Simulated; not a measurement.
**AlGaN₂: where the heat goes in a short trajectory**

All numbers below come from an electronic-structure code, DFT PBEsol, scalar-relativistic, plane waves, PAW. Settings: plane waves to 420 eV, k-mesh 2×2×2 (shifted by 0.5, 0.5, 0.5 steps), Fermi–Dirac smearing 0.02 eV. The mesh is coarse. No spin polarisation.

16 atoms start on the lattice sites below (V = 174.6 Å³, 1.00 times the source cell's; static pressure 0.16 GPa, largest force component 0.14 eV/Å) with velocities drawn for 200 K; Langevin thermostat aiming at the same temperature, fixed cell, 65 steps of 2 fs.

```
Al Ga N
1.0
     3.14088   -3.14088   -4.42384
     3.14088    3.14088    4.42384
    -3.14088   -3.14088    4.42384
Al Ga N
4 4 8
Direct
  0.50000 0.50000 0.50000
  0.00000 0.50000 0.00000
  0.00000 0.00000 0.50000
  0.50000 0.00000 0.00000
  0.50000 0.00000 0.50000
  0.00000 0.00000 0.00000
  0.00000 0.50000 0.50000
  0.50000 0.50000 0.00000
  0.75000 0.61913 0.86913
  0.25000 0.61913 0.36913
  0.25000 0.11913 0.86913
  0.75000 0.11913 0.36913
  0.25000 0.13087 0.38087
  0.75000 0.13087 0.88087
  0.75000 0.63087 0.38087
  0.25000 0.63087 0.88087
```

```
t (fs) T (K) kinetic energy (meV/atom) potential energy over the first frame (meV/atom) P with the kinetic part (GPa)
   0.0    188                       24.2                                               0.0                           0.40
   8.0    152                       19.7                                              14.4                           0.80
  16.0    122                       15.8                                              22.3                           0.93
  24.0    160                       20.7                                              13.7                           0.64
  32.0    152                       19.6                                              12.8                           0.63
  40.0    167                       21.6                                              12.6                           0.75
  48.0    186                       24.0                                              13.7                           0.75
  56.0    186                       24.0                                              17.4                           0.74
  64.0    144                       18.5                                              22.8                           0.71
  72.0    156                       20.2                                              19.7                           0.59
  80.0    162                       20.9                                              15.9                           0.56
  88.0    149                       19.3                                              17.7                           0.62
  96.0    259                       33.5                                              22.1                           0.94
 104.0    216                       27.9                                              28.0                           1.03
 112.0    186                       24.0                                              27.7                           0.94
 120.0    171                       22.1                                              32.1                           1.05
 128.0    171                       22.1                                              33.1                           1.08
```

T counts 3N degrees of freedom. Means over every step of the second half, not only the rows shown: T = 185 K, kinetic energy 23.9 meV/atom, potential energy 24.3 meV/atom, P = 0.84 GPa.

Problem. Does the potential energy follow equipartition for harmonic vibrations?

Solution. In a harmonic crystal each vibration holds as much potential as kinetic energy on average; T is counted on all 3N degrees of freedom here, and the thermostat also drives the centre of mass, which has no potential energy, so the share is (N − 1)/N of the kinetic energy, 22.4 meV/atom. The run has 24.3, a ratio of 1.08. That is near one, as for a crystal vibrating about its sites. So short a run gives a rough mean.

Problem. Split the rise of pressure into the kinetic part and the rest. Can a thermal Grüneisen parameter be estimated?

Solution. The program counts the kinetic part as N k_B T/V = 0.23 GPa. The pressure lies 0.68 GPa over the static one in all, so the forces add 0.44 GPa. For a harmonic mode with ω ∝ V^(−γ) and an amplitude that scales with the cell, the forces add (2γ − 2/3)U/V, which needs no equipartition; when U equals the kinetic energy K, this and the kinetic part 2K/(3V) sum to the Mie–Grüneisen γE_th/V. With U = N × 24.3 meV, γ = 1/3 + V ΔP_forces/(2U) = 0.96, for harmonic vibrations a mean over the modes weighted by their potential energy, for uniform scaling of the cell (in a layered or otherwise anisotropic crystal this differs from γ under hydrostatic pressure). Most solids fall between 1 and 3, and tetrahedral, framework and layered ones often lower; anharmonic motion and pressure swings in a cell of 16 atoms make this value uncertain by tenths or more. The mean pressure differs by 0.4 GPa between the two halves of this window, worth 0.5 in γ, so slow motion isn't averaged out and the value is a rough guess.

Cost: 1 run of about 4.9 core-minutes (earlier runs that led there not counted), on Intel Xeon Platinum 8488C (Sapphire Rapids) (shared hosts).